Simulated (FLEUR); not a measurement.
## HgSe: equation of state with PBE

Crystal: HgSe.

```
Hg Se
1.0
     0.00000    3.03900    3.03900
     3.03900    0.00000    3.03900
     3.03900    3.03900    0.00000
Hg Se
1 1
Direct
  0.00000 0.00000 0.00000
  0.75000 0.75000 0.75000
```

| Item | Value |
| --- | --- |
| Program | FLEUR MaX-R8.1 (later development tree) |
| Task | equation of state |
| Functional | PBE |
| Potentials or basis | all-electron |
| Basis | FLAPW |
| Kmax | 5 1/bohr |
| k mesh | 8 × 8 × 8 |
| Occupations | fermi-dirac, width 0.05 eV |
| Spin | no spin polarisation |

```json
{
  "Equilibrium volume": "30.68 Å³/atom (rough: see the caveat)",
  "Bulk modulus": "43 GPa (rough)"
}
```

Energy against volume, from the lowest point:
```
volume (Å³/atom)  energy (meV/atom)
          26.383             104.65
          26.944              74.76
          28.067              31.54
          29.189               6.70
          29.751               0.00
```

Caveat: the minimum lies near or beyond the end of the volumes run. The run has no spin-orbit coupling, so splittings on Hg are missing.
